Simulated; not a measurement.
A plane-wave DFT run (scalar-relativistic PAW potentials unless the input names others): input and command.

```yaml
crystal:
  lattice:
    - [3.5214619584, 0.0, 0.0]
    - [0.0, 6.3894732346, 0.0]
    - [0.0, 0.0, 34.3851623745]
  atoms:
    - { symbol: Te, position: [0.5, 0.2015813925, 0.439696927] }
    - { symbol: Te, position: [0.0, 0.7092688754, 0.4577325281] }
    - { symbol: W, position: [0.0, 0.1034593905, 0.4969568394] }
    - { symbol: W, position: [0.5, 0.4592533385, 0.5030049132] }
    - { symbol: Te, position: [0.5, 0.8534438536, 0.5422292245] }
    - { symbol: Te, position: [0.0, 0.3611313366, 0.5602648256] }
  periodic: [true, true, false]
basis:
  ecutwfc: 420
kpoints:
  mp_grid: { grid: [10, 6, 1] }
hamiltonian:
  xc: gga
  dispersion: d3bj
scf:
  occupations: { method: gaussian, width: 0.1 }
  max_iter: 75
output:
  forces: true
  eigenvalues: true
  stress: true
```

```bash
dft run input.yaml --threads 4 --pin off --max-ram 10240MiB --backend cpu --events-out ev --progress --plain --runs-dir out
```

What is wrong with this input?

The program refuses it, because of an unknown functional (hamiltonian.xc: "pbe" → "gga"). With the sound run's settings it is accepted.

Abridged log:
```
Error: YAML parse error: error: line 19 column 7: hamiltonian.xc: unknown variant `gga`, expected one of `lda`, `lda-pw`, `pw92`, `pbe`, `pbesol`, `rpbe`, `revpbe`, `blyp`, `pbe0`, `revpbe0`, `b3lyp`, `b3lyp5`, `hse06`, `wpbeh`, `hiss`, `lc_wpbe`, `cam_b3lyp`, `hf`, `r2scan`, `r2scanh`, `r2scan0`, `r2scan50`
  --> <input>:19:7
   |
17 |   mp_grid: { grid: [10, 6, 1] }
18 | hamiltonian:
19 |   xc: gga
   |       ^ hamiltonian.xc: unknown variant `gga`, expected one of `lda`, `lda-pw`, `pw92`, `pbe`, `pbesol`, `rpbe`, `revpbe`, `blyp`, `pbe0`, `revpbe0`, `b3lyp`, `b3lyp5`, `hse06`, `wpbeh`, `hiss`, `lc_wpbe`, `cam_b3lyp`, `hf`, `r2scan`, `r2scanh`, `r2scan0`, `r2scan50`
20 |   dispersion: d3bj
21 | scf:
   |
```